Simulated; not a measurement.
# Relaxation of Cu₃Ge

Level of theory: DFT r2SCAN, scalar-relativistic, plane waves, PAW. Run with 500 eV cutoff, 10×8×8 k-mesh, Gaussian smearing of 0.10 eV, no spin polarisation.

What was changed in Cu3Sn: Sn → Ge on all its sites, cell and atoms relaxed.

Command:

```bash
dft run input.yaml --threads 2 --pin off --max-ram 5120MiB --backend cpu --events-out ev --progress --plain --runs-dir out
```

Input:

```yaml
crystal:
  lattice:
    - [4.1310558948, 0.0, 0.0]
    - [0.0, 5.3051338213, 0.0]
    - [0.0, 0.0, 4.5262314841]
  atoms:
    - { symbol: Cu, position: [0.5, 0.0, 0.3352376129] }
    - { symbol: Cu, position: [0.0, 0.5, 0.6647623871] }
    - { symbol: Cu, position: [0.0, 0.2517601453, 0.1628470226] }
    - { symbol: Cu, position: [0.0, 0.7482398547, 0.1628470226] }
    - { symbol: Cu, position: [0.5, 0.7517601453, 0.8371529774] }
    - { symbol: Cu, position: [0.5, 0.2482398547, 0.8371529774] }
    - { symbol: Ge, position: [0.0, 0.0, 0.6719189643] }
    - { symbol: Ge, position: [0.5, 0.5, 0.3280810357] }
basis:
  ecutwfc: 500
kpoints:
  mp_grid: { grid: [10, 8, 8] }
hamiltonian:
  xc: r2scan
scf:
  occupations: { method: gaussian, width: 0.1 }
output:
  forces: true
  stress: true
  eigenvalues: true
relax:
  adjacent_minimum: "off"
  f_tol: 0.01
  max_steps: 60
  cell: { stress_tol: 0.1 }
```

F is the free energy. Steps run on the plane waves of an earlier cell, but the last one, and at times one on the way, on a freshly chosen basis, so a repeated geometry can differ a little in energy.

Steps:

```csv
step,F − F(1) (eV),largest force component (eV/Å),V (Å³/atom),P (GPa)
1,0.0000,0.089,12.400,-0.19
2,-0.0049,0.056,12.382,-0.04
3,-0.0082,0.003,12.390,-0.17
4,-0.0084,0.002,12.359,0.19
5,-0.0084,0.001,12.375,0.00
6,-0.0083,0.001,12.375,0.00
```

Relaxed structure:

```yaml
crystal:
  lattice:
    - [4.16871, 0.00000, 0.00000]
    - [0.00000, 5.25347, 0.00000]
    - [0.00000, 0.00000, 4.52041]
  atoms:
    - { symbol: Cu, position: [0.50000, 0.00000, 0.33528] }
    - { symbol: Cu, position: [0.00000, 0.50000, 0.66472] }
    - { symbol: Cu, position: [0.00000, 0.25140, 0.16344] }
    - { symbol: Cu, position: [0.00000, 0.74860, 0.16344] }
    - { symbol: Cu, position: [0.50000, 0.75140, 0.83656] }
    - { symbol: Cu, position: [0.50000, 0.24860, 0.83656] }
    - { symbol: Ge, position: [0.00000, 0.00000, 0.67474] }
    - { symbol: Ge, position: [0.50000, 0.50000, 0.32526] }
```

Symmetry: Pmmn, No. 59, orthorhombic system. Conventional cell: a = 4.169 Å, b = 5.253 Å, c = 4.520 Å, α = 90.00°, β = 90.00°, γ = 90.00°. Around Cu (site symmetry mm2) lie 8 Cu at 2.59 to 2.62 Å and 4 Ge at 2.59 to 2.63 Å. Cu (site symmetry m) is surrounded by 8 Cu at 2.56 to 2.64 Å and 4 Ge at 2.57 to 2.66 Å. Around Ge (site symmetry mm2) lie 12 Cu at 2.57 to 2.66 Å.

The run converged. It took 2.9 min on 2 threads of AMD EPYC 9R45 96-Core Processor (Zen 5), on a shared host, peak memory 1.4 GiB.